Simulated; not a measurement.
**Self-consistent states of AlPd5I2 from different starts**

AlPd5I2 is taken as an experimental structure (space group I4/mmm), 8 atoms in the cell. Source: COD entry 1527794; the sample's temperature and pressure aren't taken into account, and it need not be the stable phase.

```
CELL_PARAMETERS angstrom
-2.02600 2.02600 9.77950
2.02600 -2.02600 9.77950
2.02600 2.02600 -9.77950
ATOMIC_POSITIONS crystal
Pd 0.00000 0.00000 0.00000
I 0.18277 0.18277 0.00000
I 0.81723 0.81723 0.00000
Pd 0.58894 0.08894 0.50000
Pd 0.08894 0.58894 0.50000
Pd 0.41106 0.91106 0.50000
Pd 0.91106 0.41106 0.50000
Al 0.50000 0.50000 0.00000
```

Numbers behind element symbols give the atom's place in this list.

All numbers below come from DFT, r2SCAN+U, PAW, plane waves, scalar-relativistic.

- Hubbard term (Dudarev form): U − J = 0.9 eV on Pd d, on Löwdin-orthonormalised all-electron atomic orbitals
- Plane-wave cutoff: 500 eV
- k-point mesh: 4×4×5 (Γ-centred)
- Occupations: Fermi–Dirac smearing, 0.03 eV

A static U favours moments and orbital order; the result depends on U and need not be the measured state.

The mesh has less symmetry than the lattice, which lowers the symmetry of the run.

Machine: 2 threads of x86-64 server CPU (shared host).

In a plain SCF nothing is tried after convergence.

State 1 (lowest found): non-magnetic, no gap on the k-mesh. Reached from:
- parallel moments scaled by 1.5, plain SCF [Pd1 1.50, Pd4 1.50, Pd5 1.50, Pd6 1.50, Pd7 1.50 μB]: 23 iterations, 180 s
- parallel moments, plain SCF [Pd1 1.00, Pd4 1.00, Pd5 1.00, Pd6 1.00, Pd7 1.00 μB]: 22 iterations, 180 s
- opposed moments ++--+, plain SCF [Pd1 1.00, Pd4 1.00, Pd5 -1.00, Pd6 -1.00, Pd7 1.00 μB]: 20 iterations, 230 s
- spin on, no moments given (the program may seed its own), plain SCF: 17 iterations, 95 s
- no spin polarisation: 9 iterations, 53 s

5 runs converged, to 1 different state. Spin polarisation gains nothing here: every starting moment dies out. The search isn't exhaustive: larger magnetic cells and non-collinear orders weren't tried.

Timing: 5 timed runs behind this (inputs of 8 atoms) needed 53 s to 3.8 min of wall time each (median 3 min), on 2 threads (processor not recorded). The program was a development build.
